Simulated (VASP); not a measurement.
# CdSiP2 (I-42d) in VASP: single point with PBE

Aim: the single point of CdSiP2 with PBE.

Everything below comes from runs of VASP 6.6.1. Logs are shortened: lines on timing, memory, paths and dates and some standing lists are left out, and cuts for length are marked.

## (1) The cell of the first run

The structure is tetragonal, space group I-42d (No. 122). Conventional cell: a = 5.687 Å, b = 5.687 Å, c = 10.497 Å, α = 90.00°, β = 90.00°, γ = 90.00°. Around Cd (site symmetry -4) lie 4 P at 2.57 Å. Si (site symmetry -4) is surrounded by 4 P at 2.25 Å. P (site symmetry 2) has 2 Si at 2.25 Å and 2 Cd at 2.57 Å as nearest neighbours.

The cell is a database's computed one.

## (2) Single point, PBE (the relaxed cell repeated 2 times, on the trajectory's mesh)

INCAR

```
PREC = Accurate
ENCUT = 520
EDIFF = 1E-6
ISMEAR = 0
SIGMA = 0.1
LREAL = Auto
LASPH = T
NELM = 100
ALGO = Fast
ISIF = 2
LWAVE = F
LCHARG = F
GGA = PE
ISYM = 0
NBANDS = 66
```

KPOINTS

```
Automatic mesh
0
Gamma
  2 2 2
  0.5 0.5 0.5
```

POSCAR

```
CdSiP2
1.0
    2.8436137418     -2.8436137418      5.2485579018
    2.8436137418     -2.8436137418     -5.2485579018
    5.6872274836      5.6872274836      0.0000000000
Cd Si P
4 4 8
Direct
    0.0000000000      0.5000000000      0.2500000000
    0.5000000000      0.0000000000      0.7500000000
    0.0000000000      0.0000000000      0.0000000000
    0.5000000000      0.5000000000      0.5000000000
    0.5000000000      0.5000000000      0.0000000000
    0.0000000000      0.0000000000      0.5000000000
    0.5000000000      0.0000000000      0.2500000000
    0.0000000000      0.5000000000      0.7500000000
    0.6015641500      0.3515641500      0.2265641500
    0.1015641500      0.8515641500      0.7265641500
    0.6015641500      0.8515641500      0.0234358500
    0.1015641500      0.3515641500      0.5234358500
    0.1484358500      0.8984358500      0.2734358500
    0.6484358500      0.3984358500      0.7734358500
    0.6484358500      0.8984358500      0.4765641500
    0.1484358500      0.3984358500      0.9765641500
```

Potentials or basis: VASP PAW PBE potentials, release 64 (Cd, Si, P).

The run is started by

```bash
> cat potpaw_PBE.64/Cd/POTCAR potpaw_PBE.64/Si/POTCAR potpaw_PBE.64/P/POTCAR > POTCAR
> mpirun -np 1 vasp_std > vasp.out
```

OUTCAR:

```text
PREC = Accurate
   ENCUT = 520
   EDIFF = 1E-6
   ISMEAR = 0
   LREAL = Auto
   LASPH = T
   NELM = 100
   ISIF = 2
   GGA = PE
   ISYM = 0

 ion  position               nearest neighbor table
   1  0.000  0.500  0.250-  12 2.57  16 2.57  13 2.57   9 2.57
   2  0.500  0.000  0.750-  11 2.57  15 2.57  14 2.57  10 2.57
   3  0.000  0.000  0.000-  10 2.57  13 2.57  11 2.57  16 2.57
   4  0.500  0.500  0.500-   9 2.57  14 2.57  12 2.57  15 2.57
   5  0.500  0.500  0.000-   9 2.25  11 2.25  14 2.25  16 2.25
   6  0.000  0.000  0.500-  10 2.25  12 2.25  13 2.25  15 2.25
[... 8 lines left out ...]
  15  0.648  0.898  0.477-   6 2.25   7 2.25   2 2.57   4 2.57
  16  0.148  0.398  0.977-   5 2.25   8 2.25   1 2.57   3 2.57

IMPORTANT INFORMATION: All symmetrisations will be switched off!
NOSYMM: (Re-)initialisation of all symmetry stuff for point group C_1.

----------------------------------------------------------------------------------------

                                     Primitive cell

  volume of cell :     339.5246

  direct lattice vectors                    reciprocal lattice vectors
     2.843613742 -2.843613742  5.248557902     0.087916300 -0.087916300  0.095264263
     2.843613742 -2.843613742 -5.248557902     0.087916300 -0.087916300 -0.095264263
     5.687227484  5.687227484  0.000000000     0.087916300  0.087916300  0.000000000

  length of vectors
     6.612082749  6.612082749  8.042954240     0.156632792  0.156632792  0.124332424

  position of ions in fractional coordinates (direct lattice)
     0.000000000  0.500000000  0.250000000
     0.500000000  0.000000000  0.750000000
     0.000000000  0.000000000  0.000000000
     0.500000000  0.500000000  0.500000000
     0.500000000  0.500000000  0.000000000
     0.000000000  0.000000000  0.500000000
[... 8 lines left out ...]
     0.648435850  0.898435850  0.476564150
     0.148435850  0.398435850  0.976564150

  ion indices of the primitive-cell ions
   primitive index   ion index
                 1           1
                 2           2
                 3           3
                 4           4
                 5           5
                 6           6
[... 8 lines left out ...]
                15          15
                16          16

----------------------------------------------------------------------------------------

 KPOINTS: Automatic mesh

Automatic generation of k-mesh.
 Grid dimensions read from file:
 generate k-points for:    2    2    2

 Generating k-lattice:

  Cartesian coordinates                     Fractional coordinates (reciprocal lattice)
     0.043958150 -0.043958150  0.047632131     0.500000000  0.000000000  0.000000000
     0.043958150 -0.043958150 -0.047632131     0.000000000  0.500000000  0.000000000
     0.043958150  0.043958150  0.000000000     0.000000000  0.000000000  0.500000000

  Length of vectors
     0.078316396  0.078316396  0.062166212

  Shift w.r.t. Gamma in fractional coordinates (k-lattice)
     0.500000000  0.500000000  0.500000000

 Subroutine IBZKPT returns following result:
 ===========================================

 Found      4 irreducible k-points:

 Following reciprocal coordinates:
            Coordinates               Weight
  0.250000  0.250000  0.250000      2.000000
 -0.250000 -0.250000  0.250000      2.000000
 -0.250000  0.250000  0.250000      2.000000
  0.250000 -0.250000  0.250000      2.000000
   k-points           NKPTS =      4   k-points in BZ     NKDIM =      4   number of bands    NBANDS=     66
   number of dos      NEDOS =    301   number of ions     NIONS =     16
   total plane-waves  NPLWV = 150000
   dimension x,y,z NGX =    50 NGY =   50 NGZ =   60
   dimension x,y,z NGXF=   100 NGYF=  100 NGZF=  120
   ions per type =               4   4   8
   NGX,Y,Z   is equivalent  to a cutoff of  12.57, 12.57, 12.40 a.u.
   NGXF,Y,Z  is equivalent  to a cutoff of  25.14, 25.14, 24.80 a.u.
 SYSTEM =  unknown system
   PREC   = accura    normal or accurate (medium, high low for compatibility)
   ISTART =      0    job   : 0-new  1-cont  2-samecut
   ICHARG =      2    charge: 1-file 2-atom 10-const
   ISPIN  =      1    spin polarized calculation?
   LNONCOLLINEAR =      F non collinear calculations
   LSORBIT =      F    spin-orbit coupling
   LASPH  =      T    aspherical Exc in radial PAW
   ENCUT  =  520.0 eV  38.22 Ry    6.18 a.u.  12.29 12.29 14.95*2*pi/ulx,y,z
   NELM   =    100;   NELMIN=  2; NELMDL= -5     # of ELM steps
   EDIFF  = 0.1E-05   stopping-criterion for ELM
   LREAL  =      T    real-space projection
   EDIFFG = 0.1E-04   stopping-criterion for IOM
   NSW    =      0    number of steps for IOM
   IBRION =     -1    ionic relax: 0-MD 1-quasi-New 2-CG
   NFREE  =      0    steps in history (QN), initial steepest desc. (CG)
   ISIF   =      2    stress and relaxation
   ISYM   =      0    0-nonsym 1-usesym 2-fastsym
   POTIM  = 0.5000    time-step for ionic-motion
   TEBEG  =    0.0;   TEEND  =   0.0 temperature during run
   PSTRESS=    0.0 pullay stress
   NELECT =     104.0000    total number of electrons
   NUPDOWN=      -1.0000    fix difference up-down
   EMIN   =  10.00;   EMAX   =-10.00  energy-range for DOS
   EFERMI =   0.00;   METHOD = LEGACY
   ISMEAR =     0;   SIGMA  =   0.10  broadening in eV -4-tet -1-fermi 0-gaus
   EFERMI_NEDOS =   21; number of points for ismear=-14 and -15
   IALGO  =     68    algorithm
   IMIX   =      4    mixing-type and parameters
     AMIX     =   0.40;   BMIX     =  1.00
     AMIX_MAG =   1.60;   BMIX_MAG =  1.00
  volume/ion in A,a.u.               =      21.22       143.20
  Fermi-wavevector in a.u.,A,eV,Ry     =   1.103559  2.085424 16.569752  1.217842
  Thomas-Fermi vector in A             =   2.240019
   LORBIT       =      0    0 simple, 1 ext, 2 COOP (PROOUT), +10 PAW based schemes
   GGA     = PE    functional components
   LHFCALC =     F    Hartree Fock is set to
   AEXX    =    0.0000 exact exchange contribution
   IVDW    =     0    specifies the selected vdW correction
   LEPSILON=     F    determine dielectric tensor
   LRPA    =     F    only Hartree local field effects (RPA)
 non-spin polarized calculation
 RMM-DIIS sequential band-by-band and
 Gauss-broadening in eV      SIGMA  =   0.10
  energy-cutoff  :      520.00
  volume of cell :      339.52
 maximum number of plane-waves:      9150
 NGX is ok and might be reduce to    50
   NGX = 25   NGY = 25   NGZ = 29

 number of electron     103.9999977 magnetization

 Free energy of the ion-electron system (eV)
  ---------------------------------------------------
  ext. energy  EPLUGINS =         0.00000000
  ---------------------------------------------------
  free energy    TOTEN  =       -71.28070886 eV

  energy without entropy =      -71.28070886  energy(sigma->0) =      -71.28070886

 E-fermi :   4.2022     XC(G=0):  -9.6189

 val. band max:        3.7163114923   @ k =   0.2500   0.2500   0.2500
 cond. band min:       6.0210302963   @ k =  -0.2500  -0.2500   0.2500
 fundamental gap:      2.3047188040
 Fermi energy:         4.2022495586

 k-point     1 :       0.2500    0.2500    0.2500
  band No.  band energies     occupation
      1      -8.2879      2.00000
      2      -7.8963      2.00000
      3      -7.4297      2.00000
      4      -6.8800      2.00000
      5      -6.4327      2.00000
      6      -6.3615      2.00000
[... 56 lines left out ...]
     63       8.0479      0.00000
     64       8.3009      0.00000

 k-point     2 :      -0.2500   -0.2500    0.2500
  band No.  band energies     occupation
      1      -8.2879      2.00000
      2      -7.8963      2.00000
      3      -7.4297      2.00000
      4      -6.8800      2.00000
      5      -6.4327      2.00000
      6      -6.3615      2.00000
[... 56 lines left out ...]
     63       8.0478      0.00000
     64       8.3009      0.00000

 k-point     3 :      -0.2500    0.2500    0.2500
  band No.  band energies     occupation
      1      -8.3725      2.00000
      2      -7.8993      2.00000
      3      -7.3439      2.00000
      4      -6.8969      2.00000
      5      -6.3745      2.00000
      6      -6.2884      2.00000
[... 56 lines left out ...]
     63       7.7590      0.00000
     64       7.8991      0.00000

 k-point     4 :       0.2500   -0.2500    0.2500
  band No.  band energies     occupation
      1      -8.3725      2.00000
      2      -7.8993      2.00000
      3      -7.3439      2.00000
      4      -6.8969      2.00000
      5      -6.3745      2.00000
      6      -6.2884      2.00000
[... 56 lines left out ...]
     63       7.7591      0.00000
     64       7.8988      0.00000
 [bands above 64 left out]

------------------------ aborting loop because EDIFF is reached ----------------------------------------

  FORCE on cell =-STRESS in cart. coord.  units (eV):
  Direction    XX          YY          ZZ          XY          YZ          ZX
  --------------------------------------------------------------------------------------
  -------------------------------------------------------------------------------------
  Total        3.7995134      3.7994800      3.4404406     -1.6267027     -0.0000150      0.0000052
  in kB       17.9294668     17.9293092     16.2350434     -7.6762229     -0.0000707      0.0000245
  external PRESSURE =      17.3646065 kB  Pullay stress =       0.0000000 kB

 VOLUME and BASIS-vectors are now :
 -----------------------------------------------------------------------------
  energy-cutoff  :      520.00
  volume of cell :      339.52
      direct lattice vectors                 reciprocal lattice vectors
     2.843613742 -2.843613742  5.248557902     0.087916300 -0.087916300  0.095264263
     2.843613742 -2.843613742 -5.248557902     0.087916300 -0.087916300 -0.095264263
     5.687227484  5.687227484  0.000000000     0.087916300  0.087916300  0.000000000

 POSITION                                       TOTAL-FORCE (eV/Angst)
 -----------------------------------------------------------------------------------
      2.84361      0.00000     -2.62428        -0.000016      0.000001      0.044931
      5.68723      2.84361      2.62428        -0.000001      0.000006      0.044917
      0.00000      0.00000      0.00000        -0.000001      0.000005      0.044921
      5.68723      0.00000      0.00000         0.000004     -0.000004      0.044917
      2.84361     -2.84361      0.00000         0.000002     -0.000009      0.084149
      2.84361      2.84361      0.00000        -0.000001     -0.000006      0.084151
[... 8 lines left out ...]
      7.10903     -1.68838     -1.31214        -0.109254      0.040166     -0.064530
      7.10903      3.99885     -1.31214        -0.109248      0.040151     -0.064534
 -----------------------------------------------------------------------------------
    total drift:                               -0.000023      0.000005      0.010129

  FREE ENERGIE OF THE ION-ELECTRON SYSTEM (eV)
  ---------------------------------------------------
  free  energy   TOTEN  =       -71.2807088617 eV

  energy  without entropy=      -71.2807088617  energy(sigma->0) =      -71.28070886
```

It took 1.7 min on 1 thread of Intel Xeon 6975P-C (Granite Rapids), shared host; peak memory 0.38 GiB.

Results:

| Item | Value |
| --- | --- |
| Free energy | -71.2807 eV |
| Pressure | 1.7 GPa |
| Largest force | 0.133 eV/Å |
| Band gap on the k mesh | 2.30 eV |

Forces on the atoms (eV/Å):
```
Cd   0.000  0.000  0.045
Cd   0.000  0.000  0.045
Cd   0.000  0.000  0.045
Cd   0.000  0.000  0.045
Si   0.000  0.000  0.084
Si   0.000  0.000  0.084
Si   0.000  0.000  0.084
Si   0.000  0.000  0.084
P    0.040 -0.109 -0.065
P    0.040 -0.109 -0.065
P    0.109 -0.040 -0.065
P    0.109 -0.040 -0.065
P   -0.040  0.109 -0.065
P   -0.040  0.109 -0.065
P   -0.109  0.040 -0.065
P   -0.109  0.040 -0.065
```

Levels at points of the mesh, in eV from the valence-band top:
```
           k point  band 50  band 51  band 52  band 53  band 54  band 55
(0.25, 0.25, 0.25)    -0.49    -0.18     0.00     2.30     2.71     2.98
```

A k mesh can miss the band edges.
